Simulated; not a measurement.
Which YAML input does this script hand to the engine? (the DFT code, driven from Python)

The script, `bands.py`:
```python
# -*- coding: utf-8 -*-
"""Bands of HgTe along a path through the zone."""

import dft as az
import matplotlib.pyplot as plt
import numpy as np
from pymatgen.core import Lattice, Structure
from pymatgen.io.ase import AseAtomsAdaptor


def main():
    pmg_structure = Structure(
        Lattice([(4.655438, 0.0, 0.0), (-2.327719, 4.031727, 0.0), (0.0, 0.0, 10.423189)]),
        ["Hg", "Hg", "Hg", "Te", "Te", "Te"],
        [
            (0.316142, 0.316142, 0.0),
            (0.0, 0.683858, 2 / 3),
            (0.683858, 0.0, 1 / 3),
            (0.485571, 0.485571, 0.5),
            (0.0, 0.514429, 1 / 6),
            (0.514429, 0.0, 5 / 6),
        ],
    )
    xtal = az.Crystal.from_ase(AseAtomsAdaptor.get_atoms(pmg_structure))

    # vertices of the path, as fractions of the reciprocal vectors
    path = [
        ("G", (0.0, 0.0, 0.0)),
        ("M", (0.5, 0.0, 0.0)),
        ("K", (0.33333, 0.33333, 0.0)),
        ("G", (0.0, 0.0, 0.0)),
        ("A", (0.0, 0.0, 0.5)),
        ("L", (0.5, 0.0, 0.5)),
    ]
    job = (
        xtal.calculation()
        .functional("pbesol")
        .basis(450)
        .kpoints(6, 6, 2)
        .occupations("fixed")
        .band_structure([point for _, point in path], intervals=8)
        .scf(extra_bands=6)
        .stress()
    )
    res = job.run()
    report = res.report

    energy = report["free_energy_ev"]
    print("F of the HgTe cell: {:.6f} eV = {:.6f} Ry = {:.6f} Ha".format(energy, energy / 13.605693, energy / 27.211386))
    print("Fermi level {:.4f} eV, {} k-points, {} symmetry operations".format(report["fermi_energy_ev"], report["n_kpoints"], report["n_symmetry_ops"]))

    print("doubts on the final state:", report["published_state_doubts"] or "none")
    print("warnings:", sorted({n["data"]["kind"] for n in res.notices if n["data"].get("severity") in ("warning", "doubt")}) or "none")

    # pressure is a third of the trace
    sigma = report["stress_gpa"]
    voigt = [sigma[0][0], sigma[1][1], sigma[2][2], sigma[1][2], sigma[0][2], sigma[0][1]]
    print("stress xx yy zz yz xz xy (GPa, compression positive):", " ".join(f"{s:.3f}" for s in voigt))
    print("P =", round(10 * float(np.mean(voigt[:3])), 2), "kbar")

    bands = res.band_structure()
    fermi = bands.fermi_energy_ev
    print(f"zero of the bands: {fermi:.3f} eV, the Fermi level found on the SCF mesh")
    reciprocal = 2 * np.pi * np.linalg.inv(res.lattice.cell_ang).T
    steps = np.linalg.norm(np.diff(bands.kpoints_frac @ reciprocal, axis=0), axis=1)
    distance = np.concatenate([[0], np.cumsum(steps)])
    fig, ax = plt.subplots(figsize=(5, 4))
    for channel, colour in zip(bands.channels, ("C0", "C3")):
        ax.plot(distance, channel.eigenvalues_ev - fermi, colour, lw=1)
    ax.set_xticks(distance[::8], [label for label, _ in path])
    ax.set(ylim=(-4, 4), ylabel="E - E_F (eV)", xlim=(0, distance[-1]))
    ax.grid(axis="x")
    fig.savefig("bands.png", dpi=100)
    first = bands.channels[0].eigenvalues_ev - fermi
    near = np.argsort(np.abs(first.mean(axis=0)))[:4]
    for band in sorted(near):
        print(f"band {band + 1}: {first[:, band].min():.3f} to {first[:, band].max():.3f} eV")


if __name__ == "__main__":
    main()
```

Running `python bands.py` prints:
```text
F of the HgTe cell: -61709.089895 eV = -4535.534492 Ry = -2267.767246 Ha
Fermi level 8.9381 eV, 14 k-points, 6 symmetry operations
doubts on the final state: none
warnings: none
stress xx yy zz yz xz xy (GPa, compression positive): -1.581 -1.581 -1.892 0.000 0.000 0.000
P = -16.85 kbar
zero of the bands: 8.938 eV, the Fermi level found on the SCF mesh
band 52: -1.921 to -0.199 eV
band 53: -1.619 to -0.178 eV
band 54: -1.102 to 0.000 eV
band 55: 0.605 to 1.688 eV
```

`input.yaml`:
```yaml
crystal:
  lattice:
    - [4.655438, 0.0, 0.0]
    - [-2.327719, 4.031727, 0.0]
    - [0.0, 0.0, 10.423189]
  atoms:
    - { symbol: Hg, position: [0.316142, 0.316142, 0.0] }
    - { symbol: Hg, position: [-1.638569912934e-17, 0.683858, 0.6666666666667] }
    - { symbol: Hg, position: [0.683858, 0.0, 0.3333333333333] }
    - { symbol: Te, position: [0.485571, 0.485571, 0.5] }
    - { symbol: Te, position: [4.034103517536e-17, 0.514429, 0.1666666666667] }
    - { symbol: Te, position: [0.514429, 0.0, 0.8333333333333] }
basis:
  ecutwfc: 450.0
kpoints:
  mp_grid: { grid: [6, 6, 2] }
  band_path:
    path:
      - [0.0, 0.0, 0.0]
      - [0.5, 0.0, 0.0]
      - [0.33333, 0.33333, 0.0]
      - [0.0, 0.0, 0.0]
      - [0.0, 0.0, 0.5]
      - [0.5, 0.0, 0.5]
    npoints: 8
hamiltonian:
  xc: pbesol
scf:
  n_extra_bands: 6
  occupations: { method: fixed }
output:
  stress: true
```

The program run on that file:
```console
$ dft run input.yaml --threads 1 --pin off --max-ram 3072MiB --backend cpu --events-out ev --progress --plain --runs-dir out
scf.n_extra_bands = 6 over 54 filled bands (N_el = 108.0): the run solves 60 bands
Engine: dft, x86_64-unknown-linux-gnu
Pseudopotentials: kind: paw
Pseudopotential: Hg, paw, valence charge 20, recommended cutoff 420 eV (normal), Hg.paw
Pseudopotential: Te, paw, valence charge 16, recommended cutoff 420 eV (normal), Te.paw
Functional definition: PBEsol
  exchange = pbesol_x
  correlation = pbesol_c
Crystal: 6 atoms, lattice volume = 195.638 Å³
Basis set: ecut = 450 eV, 4201 PW (Γ)
Bands: 60, of which v1, the nominal top of the filled ones, is band 54 counted from 1 (53 counted from 0)
Symmetry: 6 space group operations
Space group: P3121 (ITA 152), of the structure as read, at distance tolerance 5.8e-5 Å
k-points: 14 of 72 (time reversal used)
Non-local potential: Hg, projectors of the file, l = 0: 3, l = 1: 2, l = 2: 2, l = 3: 1
Non-local potential: Te, projectors of the file, l = 0: 2, l = 1: 2, l = 2: 2, l = 3: 2
PAW form: soft (Blöchl's): semilocal exchange-correlation on the pseudo side does not see the compensation charge
PAW frozen core: Hg, regenerated for the run's functional, and the local potential with it (the file was generated under x = pbe(κ = 0.804, μ = 0.2195149727645171), c = pbe(β = 0.06672455060314922))
PAW frozen core: Te, regenerated for the run's functional, and the local potential with it (the file was generated under x = pbe(κ = 0.804, μ = 0.2195149727645171), c = pbe(β = 0.06672455060314922))
PAW one-centre angular grid: Hg, 590 points (default); XC on 64 Gauss nodes
PAW one-centre angular grid: Te, 590 points (default); XC on 64 Gauss nodes
Initial density: superposition of atomic densities (neutral atoms: chi_scale 0, normalization atom), corrected by the library's trained network
Initial wavefunctions: pseudopotential atomic-orbital guess
Functional: x = pbesol(κ = 0.804, μ = 0.12345679012345678), c = pbesol(β = 0.046)
SCF iter   1: F=—  HF=-61709.091171 eV  |F-HF|=—  |Δ(HF+E_count)|=         —  Δρ=2.11e-3  dr2=9.10e-3  ethr=1.77e-3  ⟨swp⟩=5.0  Hψ=2816  notcnv=0  defer=49
preconditioner: auto → Resta (q_TF=auto, 2.471 Å⁻¹)  ε∞=6.2  [insulator: Δε(μ)=0.606 eV  Ē_g=8.516 eV  n_scr=50 (ndim 8)  ℏωp=19.5 eV  f_vac=0.072  ε∞_Penn≈6.2]
SCF iter   2: F=—  HF=-61709.089802 eV  |F-HF|=—  |Δ(HF+E_count)|=   1.37e-3  Δρ=9.76e-4  dr2=2.12e-3  ethr=8.43e-6  ⟨swp⟩=3.9  Hψ=2146  notcnv=0  defer=53
SCF iter   3: F=—  HF=-61709.089866 eV  |F-HF|=—  |Δ(HF+E_count)|=   6.40e-5  Δρ=3.21e-4  dr2=2.99e-4  ethr=1.96e-6  ⟨swp⟩=2.4  Hψ=1253  notcnv=0  defer=53
SCF iter   4: F=—  HF=-61709.089998 eV  |F-HF|=—  |Δ(HF+E_count)|=   1.32e-4  Δρ=9.61e-5  dr2=3.19e-5  ethr=2.77e-7  ⟨swp⟩=3.0  Hψ=1405  notcnv=0  defer=44
SCF iter   5: F=—  HF=-61709.089892 eV  |F-HF|=—  |Δ(HF+E_count)|=   1.06e-4  Δρ=3.43e-5  dr2=2.46e-6  ethr=2.95e-8  ⟨swp⟩=2.4  Hψ=1387  notcnv=0  defer=32
SCF iter   6: F=—  HF=-61709.089894 eV  |F-HF|=—  |Δ(HF+E_count)|=   2.42e-6  Δρ=9.34e-6  dr2=2.46e-7  ethr=2.28e-9  ⟨swp⟩=2.0  Hψ=1158  notcnv=0  defer=32
SCF iter   7: F=-61709.089895 eV  HF=-61709.089895 eV  |F-HF|=1.32e-8  |Δ(HF+E_count)|=   2.53e-7  Δρ=2.33e-6  dr2=1.51e-8  ethr=9.26e-11  ⟨swp⟩=12.7  Hψ=4001  notcnv=0
SCF 1 converged in 7 iterations: F = -61709.089895 eV  dr2 = 1.51e-8
  greatest PAW one-centre occupation: 1.000 electrons in one spin orbital (limit 2), on the Hg atom at site 2 (counted from 0), in its partial waves of l = 0
NSCF: frozen V_eff on 41 k-points
SCF converged after 7 iterations
Free energy (F): -61709.089895 eV
Harris-Foulkes:  -61709.089895 eV  (|F-HF|=1.32e-8)
Internal energy: -61709.089895 eV  (E = F + TS)
E sigma→0 (E₀):  -61709.089895 eV
Fermi energy:    8.938076 eV
--- Per-component energies (eV) ---
  E_band       = -2270.328242
  E_kinetic    = 2350.909738
  E_local      = -13444.883857  (includes V_loc(G=0)·N_el)
  E_nonlocal   = -694.961940
  E_hartree    = 6542.635291
  E_xc         = -1024.388371
  E_vxc        = -1094.119483  (∫ρ·V_xc dr)
  E_paw        = -43156.310888  (= ΣΔE_a)
  E_vpaw       = -2472.546917  (= ΣTr[D̂ρ^β])
  E_aug_tail   = 0.002297  (compensation charges beyond the density's cutoff)
  E_ewald      = -12284.202565
  E_core_change = 2.110399  (= ΣΔE_core)
  E_smearing   = -0.000000  (= −TS)
  E_closure    = -0.000000  (closes the sum)
  Σ components = -61709.089895   (vs F -61709.089895, Δ=0.00e0)
--- Stress (GPa, compression-positive) ---
       -1.581388      -0.000000       0.000000
        0.000000      -1.581388       0.000000
        0.000000       0.000000      -1.892231
  P = ⅓ Tr σ = -1.6850 GPa (-16.850 kbar)
--- Band table (eV; the first three rows and the last of 14) ---
  k-point 0: bands = ["-105.8832", "-105.8832", "-105.8832", "-54.3682", "-54.3682", "-54.3681", "-54.2311", "-54.2311", "-54.2311", "-54.2227", "-54.2227", "-54.2226", "-27.6486", "-27.6486", "-27.6474", "-27.6442", "-27.6440", "-27.6440", "-27.5528", "-27.5528", "-27.5527", "-27.5103", "-27.5102", "-27.5102", "-27.4957", "-27.4957", "-27.4955", "-2.9598", "-2.1153", "-2.1153", "1.6788", "1.6788", "1.9474", "1.9814", "1.9814", "2.1241", "2.2007", "2.2060", "2.2060", "2.3981", "2.3981", "2.4288", "2.4629", "2.4629", "2.4900", "4.4093", "4.4093", "7.0726", "7.2609", "7.7051", "7.7051", "8.7393", "8.7598", "8.7598", "9.5431", "11.0691", "11.0691", "11.9872", "11.9872", "12.8044"]
  k-point 1: bands = ["-105.8832", "-105.8832", "-105.8832", "-54.3682", "-54.3681", "-54.3681", "-54.2311", "-54.2311", "-54.2311", "-54.2227", "-54.2226", "-54.2226", "-27.6489", "-27.6479", "-27.6479", "-27.6441", "-27.6441", "-27.6441", "-27.5528", "-27.5527", "-27.5527", "-27.5102", "-27.5102", "-27.5101", "-27.4958", "-27.4955", "-27.4955", "-2.7202", "-2.7202", "-1.6912", "1.3297", "1.8788", "1.8788", "2.0093", "2.1186", "2.1186", "2.1339", "2.2148", "2.2148", "2.4012", "2.4012", "2.4285", "2.4348", "2.4919", "2.4919", "3.9770", "5.7254", "5.7254", "7.6509", "7.6650", "7.6650", "8.6705", "8.6705", "8.9381", "10.3624", "10.3624", "10.9816", "11.5766", "12.9587", "12.9587"]
  k-point 2: bands = ["-105.8832", "-105.8832", "-105.8832", "-54.3682", "-54.3682", "-54.3681", "-54.2312", "-54.2311", "-54.2311", "-54.2227", "-54.2227", "-54.2226", "-27.6487", "-27.6486", "-27.6473", "-27.6442", "-27.6440", "-27.6440", "-27.5527", "-27.5527", "-27.5527", "-27.5103", "-27.5101", "-27.5101", "-27.4958", "-27.4956", "-27.4953", "-2.8323", "-2.0964", "-2.0614", "1.6511", "1.6660", "1.9711", "2.0231", "2.0828", "2.1365", "2.2057", "2.2200", "2.2302", "2.3790", "2.4041", "2.4350", "2.4755", "2.4948", "2.4966", "4.3947", "4.5319", "5.8952", "6.8582", "7.5470", "7.7139", "7.9321", "8.4091", "8.7419", "10.0580", "10.9487", "11.2264", "11.8602", "12.4893", "13.1579"]
  k-point 13: bands = ["-105.8832", "-105.8832", "-105.8832", "-54.3682", "-54.3681", "-54.3681", "-54.2312", "-54.2312", "-54.2311", "-54.2227", "-54.2227", "-54.2227", "-27.6494", "-27.6476", "-27.6476", "-27.6441", "-27.6441", "-27.6438", "-27.5525", "-27.5525", "-27.5525", "-27.5101", "-27.5100", "-27.5100", "-27.4958", "-27.4958", "-27.4950", "-2.1575", "-2.1575", "-1.9035", "1.4379", "2.0663", "2.0663", "2.1141", "2.1922", "2.1922", "2.2055", "2.2882", "2.2882", "2.4622", "2.4758", "2.4758", "2.5167", "2.5913", "2.5913", "4.0804", "4.4034", "4.4034", "6.2713", "6.2713", "6.6624", "6.6624", "6.9192", "8.0165", "10.6648", "11.0953", "11.0953", "12.7134", "12.8419", "12.8419"]
```

Caveats:
- Absolute energies stand on the zero of these potentials, so only differences at equal settings mean something. A total without «per atom» is that of the cell as typed.
- The computed bands are complete only to about 3.8 eV above the Fermi level.
- The Fermi level of a run with fixed occupations marks the highest occupied state on its mesh, not mid-gap.
- The zero of the levels is a convention of the potentials, so an absolute Fermi energy is no work function.
- This cell is a computed structure, which may not be the phase found in nature.
- Gaps and levels are Kohn-Sham values on a finite set of k-points, without spin-orbit coupling.
- Finished in 30 s on 1 thread of Intel(R) Xeon(R) Processor @ 2.30GHz, on a shared host, peak memory 0.83 GiB.
